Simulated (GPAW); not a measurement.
# TePd: single point with PBEsol

Crystal: TePd.

```
Te Pd
1.0
     4.15210    0.00000    0.00000
    -2.07605    3.59582    0.00000
     0.00000    0.00000    5.67190
Te Pd
2 2
Cartesian
  2.0761 1.1986 4.2539
  0.0000 2.3972 1.4180
  0.0000 0.0000 2.8359
  0.0000 0.0000 0.0000
```

```
Program             : GPAW 26.7.0
Task                : single point
Functional          : PBEsol
Potentials or basis : PAW data sets generated in the run's folder for this functional
Cutoff              : 600 eV
Basis               : pw
k mesh              : 7 × 7 × 5
Occupations         : fermi-dirac, width 0.05 eV
Spin                : no spin polarisation
```

The pressure is -1.1 GPa. The band gap on the k mesh is none (metal or under the smearing width).

Stress tensor (GPa, compression positive):
```
-0.86  0.00  0.00
 0.00 -0.86  0.00
 0.00  0.00 -1.57
```

Levels at points of the mesh, in eV from the Fermi level:
```
           k point  band 19  band 20  band 21  band 22  band 23  band 24  band 25  band 26
(0.00, 0.00, 0.00)    -1.14    -1.14    -0.30     0.44     1.75     1.75     2.25     3.26
```

It took 74 s on 1 thread of Arm Neoverse V2, on a shared host, peak memory 0.23 GiB.

Spin-orbit coupling is left out, which matters for the levels of Te.
